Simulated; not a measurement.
ZrCu:

```
Zr Cu
1.0
     3.25266    0.00000    0.00000
     0.00000    3.25266    0.00000
     0.00000    0.00000    3.25266
Zr Cu
1 1
Direct
  0.50000 0.50000 0.50000
  0.00000 0.00000 0.00000
```

The cell comes from a database or a generator and needn't be the stable form of this composition.

```yaml
Program: an electronic-structure code
Task: single point
Functional: PBE
Potentials_or_basis: all-electron LAPW, scalar-relativistic
Cutoff: 227 eV (chosen from the basis error)
Basis_error_allowed: 0.001 eV/atom
k_mesh: 8 × 8 × 8
Occupations: fermi-dirac, width 0.05 eV
Spin: no spin polarisation
```

On this cell: pressure 2.1 GPa; largest force zero by symmetry; band gap on the k mesh none (metal or under the smearing width).

The same run follows on a disturbed copy (atoms moved at random, drawn with an rms of 0.05 Å):

```
Zr Cu
1.0
     3.25266    0.00000    0.00000
     0.00000    3.25266    0.00000
     0.00000    0.00000    3.25266
Zr Cu
1 1
Direct
  0.49711 0.48893 0.49318
  0.98253 0.00056 0.00412
```

What does the disturbed cell give?

The energy (extrapolated to zero smearing) moves by +4.2 meV/atom; pressure 2.3 GPa; largest force 0.242 eV/Å; band gap on the k mesh none (metal or under the smearing width).

Forces in eV/Å, atoms in the order of the input:
```
Zr  -0.163  0.130  0.123
Cu   0.163 -0.130 -0.123
```

Stress tensor (GPa, compression positive):
```
 2.27 -0.09 -0.09
-0.09  2.29  0.07
-0.09  0.07  2.29
```

The runs don't all hold the same shells in valence.

Of two timed runs behind this (PBE single point; inputs of 2 atoms), the shorter needed 21 s of wall time and the longer 3.5 min, on one thread of Intel Xeon at 2.5 GHz (Skylake/Cascade Lake). Launch command: `dft run input.yaml --threads 1 --pin off --max-ram 3072MiB --backend cpu --events-out ev --progress --plain --runs-dir out`. The hosts were shared with other jobs. The program was a development build.
